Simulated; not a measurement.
MoPt: the effect of functional

MoPt:

```
Pt Mo
1.0
     2.84016    0.00000    0.00000
    -1.42008    2.45965    0.00000
     0.00000    0.00000    4.55707
Pt Mo
1 1
Direct
  0.33333 0.66667 0.50000
  0.66667 0.33333 0.00000
```

The cell comes from a database or a generator and needn't be the stable form of this composition.

The cell isn't the ideal one: volume scaled by 1.02.

Alike in all runs:

| Item | Value |
| --- | --- |
| Program | unnamed code |
| Task | single point |
| Potentials or basis | all-electron LAPW, scalar-relativistic |
| Basis error allowed | 0.001 eV/atom |
| k mesh | 11 × 11 × 6 |
| Occupations | fermi-dirac, width 0.05 eV |
| Spin | no spin polarisation |

Task: One run gave: pressure -15.4 GPa. Which functional did it use?
A. r2SCAN
B. PBEsol
C. LDA

Result: B.

```tsv
functional	cutoff	pressure (GPa)
LDA	255 eV (chosen from the basis error)	-20.1
PBEsol	256 eV (chosen from the basis error)	-15.4
r2SCAN	256 eV (chosen from the basis error)	-11.3
```

Timing: 3 timed runs behind this (inputs of 2 atoms) took 94 s to 1.8 min of wall time each, on one thread of Intel Xeon at 2.5 GHz (Skylake/Cascade Lake). The hosts were shared, so the times are rough. The program was a development build.
